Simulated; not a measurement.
# CsCdF3: one candidate structure, part 3 of 3

Aim: relax CsCdF3 from this start, structure listed in a database for this formula (Pm-3m, No. 221), and see where it ends.

DFT PBE, scalar-relativistic, plane waves, PAW. The steps go on from the part before.

## (4) Changed: symmetry.detect false

The input, input.yaml:

```yaml
crystal:
  lattice:
    - [4.5531594871, 0.0, 0.0]
    - [0.0, 4.5531594871, 0.0]
    - [0.0, 0.0, 4.5531594871]
  atoms:
    - { symbol: Cs, position: [0.0, 0.0, 0.0] }
    - { symbol: Cd, position: [0.5, 0.5, 0.5] }
    - { symbol: F, position: [0.0, 0.5, 0.5] }
    - { symbol: F, position: [0.5, 0.0, 0.5] }
    - { symbol: F, position: [0.5, 0.5, 0.0] }
  symmetry: { detect: false }
basis:
  ecutwfc: 420
kpoints:
  mp_grid: { grid: [6, 6, 6] }
hamiltonian:
  xc: pbe
scf:
  occupations: { method: gaussian, width: 0.02 }
output:
  forces: true
  eigenvalues: true
  stress: true
```

The run is started by

```sh
$ dft run input.yaml --threads 1 --pin off --max-ram 2560MiB --backend cpu --events-out ev --progress --plain --runs-dir out
```

Log:

```text
Warning: RAYON_NUM_THREADS=1 ignored (pool sized by the plan → 1); use --threads N
Engine: dft, x86_64-unknown-linux-gnu
Pseudopotentials: kind: paw
Pseudopotential: Cs, paw, valence charge 9, recommended cutoff 420 eV (normal), Cs.paw
Pseudopotential: Cd, paw, valence charge 20, recommended cutoff 420 eV (normal), Cd.paw
Pseudopotential: F, paw, valence charge 7, recommended cutoff 420 eV (normal), F.paw
Functional definition: PBE
  parameter kappa = 0.804
  parameter beta = 0.06672455060314922
  exchange = pbe_x(kappa = kappa, mu = beta*pi^2/3)
  correlation = pbe_c(beta = beta)
Crystal: 5 atoms, lattice volume = 94.393 Å³
Basis set: ecut = 420 eV, 1839 PW (Γ), exchange–correlation on 64×64×64 points (8 copies of the dense FFT grid, shifted against one another)
Bands: 30, of which v1, the nominal top of the filled ones, is band 25 counted from 1 (24 counted from 0)
Symmetry: 1 space group operations
k-points: 112 of 216 (time reversal used)
Non-local potential: Cs, projectors of the file, l = 0: 3, l = 1: 2, l = 2: 2, l = 3: 2
Non-local potential: Cd, projectors of the file, l = 0: 3, l = 1: 2, l = 2: 2, l = 3: 1
Non-local potential: F, projectors of the file, l = 0: 2, l = 1: 2, l = 2: 1
PAW form: soft (Blöchl's): semilocal exchange-correlation on the pseudo side does not see the compensation charge
PAW one-centre angular grid: Cs, 194 points (default); XC on 64 Gauss nodes
PAW one-centre angular grid: Cd, 590 points (default); XC on 64 Gauss nodes
PAW one-centre angular grid: F, 110 points (default); XC on 64 Gauss nodes
Initial density: superposition of atomic densities (neutral atoms: chi_scale 0, normalization atom), corrected by the library's trained network
Initial wavefunctions: pseudopotential atomic-orbital guess
Functional: x = pbe(κ = 0.804, μ = 0.2195149727645171), c = pbe(β = 0.06672455060314922)
SCF iter   1: F=—  HF=-16354.219691 eV  |F-HF|=—  |Δ(HF+E_count)|=         —  Δρ=6.88e-4  dr2=3.02e-4  ethr=1.77e-3  ⟨swp⟩=6.5  Hψ=14383  notcnv=0
preconditioner: auto → Resta (q_TF=auto, 2.454 Å⁻¹)  ε∞=3.8  [insulator: Δε(μ)=3.280 eV  Ē_g=14.683 eV  σ=0.020 eV  W_gap=1.00  n_scr=26 (ndim 8)  ℏωp=24.8 eV  f_vac=0.063  D(μ)=0.00/eV (n_scr^D=0)  ε∞_Penn≈3.8]
SCF iter   2: F=—  HF=-16354.221437 eV  |F-HF|=—  |Δ(HF+E_count)|=   1.75e-3  Δρ=4.48e-4  dr2=1.39e-4  ethr=6.03e-7  ⟨swp⟩=2.9  Hψ=7565  notcnv=0  defer=7
SCF iter   3: F=—  HF=-16354.221494 eV  |F-HF|=—  |Δ(HF+E_count)|=   5.67e-5  Δρ=1.71e-4  dr2=2.77e-5  ethr=2.77e-7  ⟨swp⟩=2.0  Hψ=4225  notcnv=0
automatic band count: iteration 3 solves 29 bands in place of 30: the levels show a gap, and the empty bands left out lie too high to hold charge; the band table lists the bands solved (type scf.n_extra_bands for more)
SCF iter   4: F=—  HF=-16354.222127 eV  |F-HF|=—  |Δ(HF+E_count)|=   6.33e-4  Δρ=8.53e-5  dr2=7.95e-6  ethr=5.55e-8  ⟨swp⟩=2.0  Hψ=5152  notcnv=0
SCF iter   5: F=—  HF=-16354.222128 eV  |F-HF|=—  |Δ(HF+E_count)|=   1.25e-6  Δρ=3.43e-5  dr2=9.72e-7  ethr=1.59e-8  ⟨swp⟩=2.0  Hψ=4873  notcnv=0
SCF iter   6: F=—  HF=-16354.222128 eV  |F-HF|=—  |Δ(HF+E_count)|=   4.74e-8  Δρ=1.56e-5  dr2=1.49e-7  ethr=1.94e-9  ⟨swp⟩=2.0  Hψ=5600  notcnv=0
SCF iter   7: F=-16354.222128 eV  HF=-16354.222128 eV  |F-HF|=1.44e-8  |Δ(HF+E_count)|=   3.19e-8  Δρ=5.62e-6  dr2=1.88e-8  ethr=2.00e-10  ⟨swp⟩=4.4  Hψ=10725  notcnv=0
SCF 1 converged in 7 iterations: F = -16354.222128 eV  dr2 = 1.88e-8
SCF converged after 7 iterations
Free energy (F): -16354.222128 eV
Harris-Foulkes:  -16354.222128 eV  (|F-HF|=1.44e-8)
Internal energy: -16354.222128 eV  (E = F + TS)
E sigma→0 (E₀):  -16354.222128 eV
Fermi energy:    5.832449 eV
--- Per-component energies (eV) ---
  E_band       = -612.004784
  E_kinetic    = 1266.406213
  E_local      = -6337.929280  (includes V_loc(G=0)·N_el)
  E_nonlocal   = 287.162873
  E_hartree    = 2795.328894
  E_xc         = -590.442832
  E_vxc        = -654.744339  (∫ρ·V_xc dr)
  E_paw        = -9754.257563  (= ΣΔE_a)
  E_vpaw       = -763.571958  (= ΣTr[D̂ρ^β])
  E_aug_tail   = 0.006197  (compensation charges beyond the density's cutoff)
  E_ewald      = -4020.496631
  E_smearing   = -0.000000  (= −TS)
  E_closure    = -0.000000  (closes the sum)
  Σ components = -16354.222128   (vs F -16354.222128, Δ=0.00e0)
--- Forces (eV/Å), atoms counted from 1 ---
  atom   1  Cs     0.00000002     0.00000003     0.00000008
  atom   2  Cd    -0.00000019    -0.00000001    -0.00000039
  atom   3  F      0.00000000     0.00000002     0.00000001
  atom   4  F     -0.00000000    -0.00000002     0.00000001
  atom   5  F     -0.00000003     0.00000003    -0.00000003
  max |Σ_I F_I| component: 3.19e-7 eV/Å
--- Stress (GPa, compression-positive) ---
        0.031229      -0.000000      -0.000001
       -0.000000       0.031120       0.000000
       -0.000001       0.000000       0.031128
  P = ⅓ Tr σ = 0.0312 GPa (0.312 kbar)
--- Band table (eV; the first three rows and the last of 112) ---
  k-point 0: bands = ["-94.7833", "-55.8885", "-55.8885", "-55.8885", "-16.0556", "-15.7617", "-15.7616", "-13.7454", "-0.7921", "-0.7921", "-0.7921", "-0.7831", "-0.7831", "-0.7831", "-0.4676", "-0.4676", "1.7591", "1.7592", "1.7592", "2.9884", "2.9884", "2.9884", "3.2681", "3.2681", "3.2681", "7.4727", "11.8953", "11.8953", "13.9023"]
  k-point 1: bands = ["-94.7833", "-55.8886", "-55.8885", "-55.8885", "-16.0290", "-15.7665", "-15.7612", "-13.7542", "-0.9445", "-0.9445", "-0.9224", "-0.7915", "-0.6778", "-0.6069", "-0.6069", "-0.4674", "1.7407", "1.7408", "2.0374", "2.9548", "2.9902", "2.9902", "3.1058", "3.2475", "3.2475", "7.9306", "12.0728", "12.1818", "13.8852"]
  k-point 2: bands = ["-94.7833", "-55.8886", "-55.8885", "-55.8885", "-15.9665", "-15.7855", "-15.7601", "-13.7718", "-1.3837", "-1.0554", "-1.0554", "-0.7902", "-0.7565", "-0.4669", "-0.4397", "-0.4397", "1.6866", "1.6866", "2.4309", "2.8255", "2.8894", "2.9802", "2.9803", "3.2302", "3.2302", "8.9968", "12.1983", "12.4582", "14.0396"]
  k-point 111: bands = ["-94.7833", "-55.8887", "-55.8887", "-55.8887", "-15.7796", "-15.7795", "-15.7795", "-13.7647", "-1.7546", "-1.7546", "-1.5727", "-1.5727", "-1.5727", "-0.4668", "-0.4668", "-0.4668", "-0.0418", "3.2872", "3.2872", "3.2872", "3.3483", "3.3483", "3.3483", "4.1920", "4.1921", "11.4816", "11.4817", "11.4817", "12.2746"]
```

Wall time 23 s (1 thread of Oxide Virtual Turin-like (Zen 5), shared host); peak memory 0.52 GiB.

```
    run     ending  energy change  pressure (GPa)  gap (eV)  force (eV/Å)  cycles  time
 step 3  converged              0             0.0      3.28          0.00       -  13 s
variant  converged   0.0 meV/atom             0.0      3.28          0.00       7  23 s
```

Same state: the changed use of symmetry leaves the energy within 0.5 meV/atom.

## (5) Results

The summary covers parts 1 to 3. Changes of volume or cell count from the first structure of part 1.

Formation energies count from the elements, computed with the same settings in runs not shown here.

```
                          quantity                                                                      value
                              cell  a = 4.553 Å, b = 4.553 Å, c = 4.553 Å, α = 90.00°, β = 90.00°, γ = 90.00°
                       space group                                                            Pm-3m (No. 221)
                            volume                                                              18.88 Å³/atom
                   gap on the mesh                                                                    3.28 eV
formation energy from the elements                                                             -2.445 eV/atom
```

The space group stayed Pm-3m, and from the first guess the volume went from 18.07 to 18.88 Å³/atom. With -2.45 eV/atom it lies under the elements, which doesn't yet make it stable against other compounds of them.
